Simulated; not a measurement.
# Random displacements in Ga₂O₃

Method: DFT r2SCAN, scalar-relativistic, plane waves, PAW. The runs took a 500 eV cutoff, a Γ-centred 6×6×6 mesh and Gaussian smearing (0.05 eV). No spin polarisation. Energies are free energies at this smearing, counted from the undisturbed cell; pressure is positive in compression.

The undisturbed cell (relaxed at this level; this form isn't the usual structure):

```
Ga O
1.0
     2.49230    1.43893    4.48067
    -2.49230    1.43893    4.48067
     0.00000   -2.87786    4.48067
Ga O
4 6
Direct
  0.35540 0.35540 0.35540
  0.14460 0.14460 0.14460
  0.64460 0.64460 0.64460
  0.85540 0.85540 0.85540
  0.55363 0.94637 0.25000
  0.25000 0.55363 0.94637
  0.94637 0.25000 0.55363
  0.44637 0.05363 0.75000
  0.75000 0.44637 0.05363
  0.05363 0.75000 0.44637
```

The atoms are displaced (Å, in the unstrained cell):

```
atom ux uy uz
 Ga1  -0.263  -0.157  -0.015
 Ga2   0.008  -0.334  -0.189
 Ga3   0.132   0.255  -0.184
 Ga4   0.048  -0.096  -0.019
  O5  -0.015   0.093  -0.008
  O6  -0.097   0.006   0.023
  O7  -0.040   0.295   0.033
  O8   0.108  -0.136   0.046
  O9   0.003  -0.227   0.148
 O10   0.116   0.301   0.164
```

Strain (Voigt, engineering shear): (0.0609, -0.0315, -0.0336, -0.0484, 0.0543, -0.0170).

What are the energy change, the stress and the forces?

ΔE = 1136.0 meV/atom; stress (xx, yy, zz, yz, xz, xy; compression positive) (36.74, 51.83, 37.49, 24.21, -25.25, -35.66) GPa; gap on the mesh 1.73 eV.
```tsv
atom	Fx (eV/Å)	Fy	Fz
Ga1	9.26	4.54	3.99
Ga2	-24.60	27.98	10.23
Ga3	-6.88	-3.17	-0.03
Ga4	0.04	-0.87	-0.35
O5	0.60	-0.97	2.24
O6	0.95	2.43	-0.47
O7	0.17	-6.54	-3.54
O8	-0.36	2.45	-0.55
O9	0.52	0.74	-1.31
O10	20.30	-26.59	-10.19
```

Cost: 1 run of about 2.2 core-minutes, on Oxide Virtual Turin-like Processor (Zen 5) (shared hosts).